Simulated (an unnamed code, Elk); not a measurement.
# Density of states of Nb

```
Nb
1.0
    -1.66395    1.66395    1.66395
     1.66395   -1.66395    1.66395
     1.66395    1.66395   -1.66395
Nb
1
Direct
  0.00000 0.00000 0.00000
```

The cell is COD entry 4111969, as deposited and not checked against the literature; nothing was relaxed. It differs from other determinations.

Method: DFT, PBE, all-electron APW+lo, Dirac cores, scalar-relativistic bands (Elk 11.2.3 with local patches).

Numerical set-up: a Γ-centred 14×14×14 k mesh, Fermi–Dirac smearing of 0.0544 eV, R·Kmax = 8 on the mean sphere radius, lmax = 10, no spin polarisation; the unnamed code's LAPW agrees with Elk's plain run of this crystal in finding no gap (where the two part, Elk's levels and gaps are left out).

States per eV and cell, averaged over 0.4 eV, from -5.9 to 5.9 eV, with energies (bin centres) from the Fermi level; empty bins are left out. The partial columns, the largest 4 alone, are parts inside the muffin-tin spheres by angular momentum, or the part between the spheres (interstitial), summed over atoms of an element.

| E (eV) | total | Nb d | interstitial | Nb p | Nb s |
| --- | --- | --- | --- | --- | --- |
| -5.8 | 0.01 | 0.00 | 0.01 | 0.00 | 0.00 |
| -5.4 | 0.04 | 0.00 | 0.03 | 0.00 | 0.02 |
| -5.0 | 0.07 | 0.00 | 0.04 | 0.00 | 0.03 |
| -4.7 | 0.10 | 0.00 | 0.06 | 0.00 | 0.04 |
| -4.3 | 0.14 | 0.01 | 0.08 | 0.01 | 0.05 |
| -3.9 | 0.22 | 0.02 | 0.12 | 0.01 | 0.06 |
| -3.5 | 0.64 | 0.21 | 0.30 | 0.02 | 0.11 |
| -3.1 | 1.09 | 0.44 | 0.48 | 0.04 | 0.13 |
| -2.7 | 1.40 | 0.64 | 0.58 | 0.06 | 0.12 |
| -2.3 | 1.34 | 0.66 | 0.53 | 0.06 | 0.08 |
| -2.0 | 0.69 | 0.37 | 0.26 | 0.03 | 0.03 |
| -1.6 | 1.37 | 0.87 | 0.43 | 0.06 | 0.01 |
| -1.2 | 1.89 | 1.22 | 0.58 | 0.08 | 0.01 |
| -0.8 | 1.18 | 0.74 | 0.36 | 0.06 | 0.01 |
| -0.4 | 1.63 | 0.95 | 0.52 | 0.12 | 0.02 |
| 0.0 | 1.78 | 1.05 | 0.56 | 0.14 | 0.02 |
| 0.4 | 0.87 | 0.49 | 0.28 | 0.08 | 0.01 |
| 0.7 | 0.47 | 0.24 | 0.17 | 0.06 | 0.01 |
| 1.1 | 0.44 | 0.26 | 0.13 | 0.04 | 0.00 |
| 1.5 | 0.55 | 0.37 | 0.14 | 0.03 | 0.00 |
| 1.9 | 0.85 | 0.63 | 0.17 | 0.02 | 0.01 |
| 2.3 | 1.09 | 0.84 | 0.20 | 0.02 | 0.01 |
| 2.7 | 1.33 | 1.07 | 0.22 | 0.02 | 0.01 |
| 3.1 | 1.46 | 1.21 | 0.21 | 0.02 | 0.01 |
| 3.4 | 1.44 | 1.23 | 0.18 | 0.01 | 0.01 |
| 3.8 | 2.01 | 1.75 | 0.22 | 0.02 | 0.01 |
| 4.2 | 1.55 | 1.30 | 0.18 | 0.04 | 0.02 |
| 4.6 | 0.87 | 0.70 | 0.12 | 0.03 | 0.02 |
| 5.0 | 0.70 | 0.56 | 0.09 | 0.03 | 0.01 |
| 5.4 | 0.56 | 0.44 | 0.07 | 0.03 | 0.01 |
| 5.8 | 0.37 | 0.27 | 0.06 | 0.03 | 0.01 |

(1) Which of the resolved shells contributes most within 0.3 eV of the Fermi level?

(2) Where is the centre of the filled Nb d states between -15 eV and the top of the filled states?

Results:

(1) Nb d, with 58 % of all states there; Nb p follows with 8 %.

(2) -1.50 eV from the Fermi level.

Wall-clock: unnamed code, 8.2 s, on one thread (processor not recorded). The unnamed code was a development build.
